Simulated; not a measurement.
FeAgO2:

```
Ag Fe O
1.0
     1.51955    0.87731    6.19667
    -1.51955    0.87731    6.19667
     0.00000   -1.75463    6.19667
Ag Fe O
1 1 2
Cartesian
  0.0000 0.0000 0.0000
  0.0000 0.0000 9.2950
  0.0000 0.0000 16.5228
  0.0000 0.0000 2.0672
```

Base run:

```yaml
Program: an electronic-structure code
Functional: PBE
Potentials_or_basis: built-in PAW
Cutoff: "420 eV (not typed: the program's choice for these potentials)"
k_mesh: 10 × 10 × 10
Occupations: gaussian, width 0.05 eV
Spin: collinear spin, ferromagnetic start
Starting_moments: "[0.0, 3.0, 0.0, 0.0] μB"
```

Its results: band gap on the k mesh none (metal or under the smearing width); pressure 4.2 GPa; net moment 4.79 μB per cell; site moments Ag +0.05; Fe +3.71; O +0.31 μB; largest force 0.057 eV/Å.

The run is repeated on the same cell with these changes: functional from PBE to RPBE. What comes out?

Band gap on the k mesh none (metal or under the smearing width); pressure 9.6 GPa; net moment 4.92 μB per cell; site moments Ag +0.05; Fe +3.78; O +0.33 μB; largest force 0.121 eV/Å.

RPBE binds less tightly than PBE, so the same cell stands under more pressure.

Caveats: a cell with one magnetic atom can't hold antiferromagnetic order, which such compounds often take; semilocal functionals often make such compounds metallic where correlation or magnetic order opens a gap, which also shifts bond lengths; the PAW data sets come from PBE, with cores solved anew for the run's functional, which leaves a small shift of forces and pressure (some runs).

Wall-clock times with 4 atoms in the input: PBE single point, 13 s on 2 threads of Intel Xeon Platinum 8259CL (Skylake/Cascade Lake); RPBE single point, 16 s on 2 threads of Arm Neoverse V1. Launch command: `dft run input.yaml --threads 2 --pin off --max-ram 5632MiB --backend cpu --events-out ev --progress --plain --runs-dir out`. This isn't a like-for-like benchmark. The hosts were shared, so the times are rough. The program was a development build.
